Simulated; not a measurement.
Input and command of a calculation (plane waves; scalar-relativistic PAW potentials unless the input names others):

```yaml
crystal:
  lattice:
    - [1.4635317036, 0.844970423, 5.1982962291]
    - [-1.4635317036, 0.844970423, 5.1982962291]
    - [0.0, -1.6899408461, 5.1982962291]
  atoms:
    - { symbol: Na, position: [0.0, 0.0, 0.0] }
    - { symbol: Co, position: [0.5, 0.5, 0.5] }
    - { symbol: O, position: [0.2293293857, 0.2293293857, 0.2293293857] }
    - { symbol: O, position: [0.7706706143, 0.7706706143, 0.7706706143] }
basis:
  ecutwfc: 420
kpoints:
  mp_grid: { grid: [12, 12, 12] }
hamiltonian:
  xc: pbe
scf:
  occupations: { method: gaussian, width: 0.02 }
  convergence: { dr2_threshold: 1.0e-20 }
  max_iter: 50
output:
  forces: true
  eigenvalues: true
  stress: true
```

```bash
dft run input.yaml --threads 1 --pin off --max-ram 2560MiB --backend cpu --events-out ev --progress --plain --runs-dir out
```

Abridged log:
```
Pseudopotentials: kind: paw
Pseudopotential: Na, paw, valence charge 9, recommended cutoff 420 eV (normal)
Pseudopotential: Co, paw, valence charge 17, recommended cutoff 420 eV (normal)
Pseudopotential: O, paw, valence charge 6, recommended cutoff 420 eV (normal)
Functional definition: PBE
Crystal: 4 atoms, lattice volume = 38.571 Å³
Basis set: ecut = 420 eV, 743 PW (Γ), FFT grids on a1−a3, a2−a3, a3, exchange–correlation on 40×40×80 points (8 copies of the dense FFT grid, shifted against one another)
Bands: 23, of which v1, the nominal top of the filled ones, is band 19 counted from 1 (18 counted from 0)
Symmetry: 12 space group operations
Space group: R-3m (ITA 166), of the structure as read, at distance tolerance 3.4e-5 Å
k-points: 189 of 1728
Initial density: superposition of atomic densities (neutral atoms: chi_scale 0, normalization atom), corrected by the library's trained network
Initial wavefunctions: pseudopotential atomic-orbital guess
Functional: x = pbe(κ = 0.804, μ = 0.21951497), c = pbe(β = 0.06672455)
SCF iter   1: F=—  HF=-7747.720249 eV  |F-HF|=—  |Δ(HF+E_count)|=         —  Δρ=2.10e-3  dr2=1.08e-3  ethr=1.77e-3  ⟨swp⟩=5.3  Hψ=16798  notcnv=0
SCF iter   2: F=—  HF=-7747.721881 eV  |F-HF|=—  |Δ(HF+E_count)|=   1.63e-3  Δρ=2.38e-3  dr2=1.59e-3  ethr=2.85e-6  ⟨swp⟩=3.2  Hψ=10882  notcnv=0
SCF iter   3: F=—  HF=-7747.722113 eV  |F-HF|=—  |Δ(HF+E_count)|=   2.32e-4  Δρ=2.99e-3  dr2=2.43e-3  ethr=2.85e-6  ⟨swp⟩=2.1  Hψ=6866  notcnv=0
SCF iter   4: F=—  HF=-7747.721870 eV  |F-HF|=—  |Δ(HF+E_count)|=   2.43e-4  Δρ=5.90e-4  dr2=3.65e-5  ethr=2.85e-6  ⟨swp⟩=2.0  Hψ=5296  notcnv=0
SCF iter   5: F=—  HF=-7747.721917 eV  |F-HF|=—  |Δ(HF+E_count)|=   4.62e-5  Δρ=6.09e-5  dr2=9.04e-7  ethr=9.60e-8  ⟨swp⟩=2.0  Hψ=7938  notcnv=0
SCF iter   6: F=—  HF=-7747.721916 eV  |F-HF|=—  |Δ(HF+E_count)|=   2.60e-7  Δρ=1.24e-5  dr2=1.89e-8  ethr=2.38e-9  ⟨swp⟩=2.0  Hψ=5537  notcnv=0
SCF iter   7: F=—  HF=-7747.721916 eV  |F-HF|=—  |Δ(HF+E_count)|=   3.55e-8  Δρ=3.23e-6  dr2=2.73e-9  ethr=4.98e-11  ⟨swp⟩=2.0  Hψ=6561  notcnv=0
SCF iter   8: F=—  HF=-7747.721916 eV  |F-HF|=—  |Δ(HF+E_count)|=  6.14e-10  Δρ=1.13e-6  dr2=2.86e-10  ethr=7.18e-12  ⟨swp⟩=2.0  Hψ=6345  notcnv=0
   ...
SCF iter  10: F=—  HF=-7747.721916 eV  |F-HF|=—  |Δ(HF+E_count)|=  5.46e-12  Δρ=5.66e-8  dr2=6.04e-13  ethr=5.59e-14 (applied; sched 1.00e-12)  ⟨swp⟩=2.0  Hψ=6043  notcnv=0
SCF iter  11: F=—  HF=-7747.721916 eV  |F-HF|=—  |Δ(HF+E_count)|=  1.82e-12  Δρ=8.02e-9  dr2=8.25e-15  ethr=1.59e-15 (applied; sched 1.00e-12)  ⟨swp⟩=2.0  Hψ=7717  notcnv=0
SCF iter  12: F=—  HF=-7747.721916 eV  |F-HF|=—  |Δ(HF+E_count)|=  9.09e-13  Δρ=2.67e-9  dr2=1.71e-15  ethr=2.17e-17 (applied; sched 1.00e-12)  ⟨swp⟩=2.1  Hψ=6316  notcnv=0
SCF iter  13: F=—  HF=-7747.721916 eV  |F-HF|=—  |Δ(HF+E_count)|=  9.09e-13  Δρ=8.89e-10  dr2=1.99e-16  ethr=4.50e-18 (applied; sched 1.00e-12)  ⟨swp⟩=2.0  Hψ=6048  notcnv=0
SCF iter  14: F=—  HF=-7747.721916 eV  |F-HF|=—  |Δ(HF+E_count)|=  1.82e-12  Δρ=7.98e-11  dr2=1.77e-18  ethr=9.19e-19 (applied; sched 1.00e-12)  ⟨swp⟩=2.1  Hψ=4876  notcnv=0
SCF iter  15: F=—  HF=-7747.721916 eV  |F-HF|=—  |Δ(HF+E_count)|=  1.82e-12  Δρ=3.20e-11  dr2=2.74e-19  ethr=9.19e-19 (applied; sched 1.00e-12)  ⟨swp⟩=1.0  Hψ=4347  notcnv=0
SCF iter  16: F=—  HF=-7747.721916 eV  |F-HF|=—  |Δ(HF+E_count)|=  1.82e-12  Δρ=8.50e-12  dr2=1.01e-20  ethr=9.19e-19 (applied; sched 1.00e-12)  ⟨swp⟩=1.0  Hψ=4347  notcnv=0
SCF iter  17: F=-7747.721916 eV  HF=-7747.721916 eV  |F-HF|=0.00e0  |Δ(HF+E_count)|=  1.82e-12  Δρ=4.41e-12  dr2=3.66e-21  ethr=1.00e-12  ⟨swp⟩=1.0  Hψ=5103  notcnv=0
SCF 1 converged in 17 iterations: F = -7747.721916 eV  dr2 = 3.66e-21
SCF converged after 17 iterations
Free energy (F): -7747.721916 eV
Harris-Foulkes:  -7747.721916 eV  (|F-HF|=0.00e0)
Internal energy: -7747.721916 eV  (E = F + TS)
E sigma→0 (E₀):  -7747.721916 eV
Fermi energy:    10.974525 eV
--- Forces (eV/Å), atoms counted from 1 ---
  atom   1  Na     0.00000000     0.00000000     0.00000000
  atom   2  Co     0.00000000     0.00000000     0.00000000
  atom   3  O      0.00000000     0.00000000    -0.00110272
  atom   4  O      0.00000000     0.00000000     0.00110272
--- Stress (GPa, compression-positive) ---
        0.028102       0.000000       0.000000
        0.000000       0.028102       0.000000
        0.000000       0.000000       0.031258
  P = ⅓ Tr σ = 0.0292 GPa (0.292 kbar)
```

One setting here is needlessly strict: a threshold far tighter than needed (scf.convergence.dr2_threshold: not typed → 1e-20). It leaves the result as it was and can only cost iterations: the run converged in 17 SCF iterations with an energy at zero smearing within 0.01 meV/atom of the reference's, pressure 0.03 GPa, largest force 0.001 eV/Å, gap on the mesh 0.92 eV. A reference run from the same start on usual settings converged with pressure 0.03 GPa, largest force 0.001 eV/Å, gap on the mesh 0.92 eV.

It took 11 s on 1 thread of Arm Neoverse V2, with other jobs on the host, peak memory 0.4 GiB.